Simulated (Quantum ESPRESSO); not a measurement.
A calculation with Quantum ESPRESSO 7.5 of TiSi (ASE script, Cartesian positions):

Contents of run.py:

```python
import numpy as np
from ase.calculators.espresso import Espresso, EspressoProfile
from ase.io import read

atoms = read('TiSi.xyz')

input_data = {
    'control': {'calculation': 'scf', 'prefix': 'pwscf', 'outdir': './tmp', 'tprnfor': True, 'tstress': True, 'disk_io': 'nowf'},
    'system': {'ecutwfc': 55.0, 'ecutrho': 440.0, 'nbnd': 14, 'occupations': 'smearing', 'smearing': 'fd', 'degauss': 0.00367493},
    'electrons': {'conv_thr': 4e-10, 'electron_maxstep': 120, 'mixing_beta': 0.5},
}
pseudopotentials = {'Si': 'Si.pbe-n-rrkjus_psl.1.0.0.UPF', 'Ti': 'ti_pbe_v1.4.uspp.F.UPF'}
profile = EspressoProfile(command='pw.x', pseudo_dir='pseudo')
dft = Espresso(profile=profile, input_data=input_data, pseudopotentials=pseudopotentials, kpts=(10, 10, 7), koffset=(0, 0, 0))
atoms.calc = dft

print(f'energy {atoms.get_potential_energy():.8f} eV')
print('forces (eV/A)')
print(np.round(atoms.get_forces(), 6))
print('stress (eV/A^3, Voigt)')
print(np.round(atoms.get_stress(), 8))
print(f'Fermi level {dft.get_fermi_level():.4f} eV')
```

File TiSi.xyz:

```xyz
2
Lattice="1.8161780000 -2.1176240000 0.0000000000 1.8161780000 2.1176240000 0.0000000000 0.0000000000 0.0000000000 3.8039340000" Properties=species:S:1:pos:R:3 pbc="T T T"
Ti     1.9014734740      0.1363194827      3.4376804313
Si     1.7308825260      1.9813045173      2.2682205687
```

Potentials or basis: SSSP 1.3 efficiency PBE.

Command:

```console
$ OMP_NUM_THREADS=1 python run.py
```

The cell comes from a database or a generator and needn't be the stable form of this composition.

Problem. Write the same calculation in another form: native input, structure typed inline.

Solution. As run:

pw.in

```
&CONTROL
  calculation = 'scf'
  prefix = 'pwscf'
  outdir = './tmp'
  pseudo_dir = './pseudo'
  tprnfor = .true.
  tstress = .true.
  disk_io = 'nowf'
/
&SYSTEM
  ibrav = 0
  nat = 2
  ntyp = 2
  ecutwfc = 55
  ecutrho = 440
  nbnd = 14
  occupations = 'smearing'
  smearing = 'fd'
  degauss = 0.00367493
/
&ELECTRONS
  conv_thr = 4d-10
  electron_maxstep = 120
  mixing_beta = 0.5
/
ATOMIC_SPECIES
Ti    47.8670 ti_pbe_v1.4.uspp.F.UPF
Si    28.0850 Si.pbe-n-rrkjus_psl.1.0.0.UPF
CELL_PARAMETERS angstrom
   1.8161780000   -2.1176240000    0.0000000000
   1.8161780000    2.1176240000    0.0000000000
   0.0000000000    0.0000000000    3.8039340000
ATOMIC_POSITIONS crystal
Ti     0.4912952400    0.5556690300    0.9037171600
Si     0.0087047600    0.9443309700    0.5962828400
K_POINTS automatic
10 10 7 0 0 0
```

Potentials or basis: SSSP 1.3 efficiency PBE.

The run is started by

```sh
$ OMP_NUM_THREADS=1 pw.x -in pw.in > pw.out
```

Both were run:

|  | ASE script, Cartesian positions | native input, structure typed inline |
| --- | --- | --- |
| Pressure | 43.0 GPa | 43.0 GPa |
| Largest force | 9.284 eV/Å | 9.284 eV/Å |
| Band gap on the k mesh | none (metal or under the smearing width) | none (metal or under the smearing width) |

Keys that steer only the numerical path or the files written may differ.

Caveat: the pressure on the cell as given is tens of GPa; forces of over 1 eV/Å show positions far from the minimum, so gaps and moduli don't describe the material at rest.

Run times: of two timed runs behind this (PBE single point; inputs of 2 atoms), the shorter took 35 s of wall time and the longer 37 s, on one thread of AMD EPYC 9R45 (Zen 5). The hosts were shared, so the times are rough.
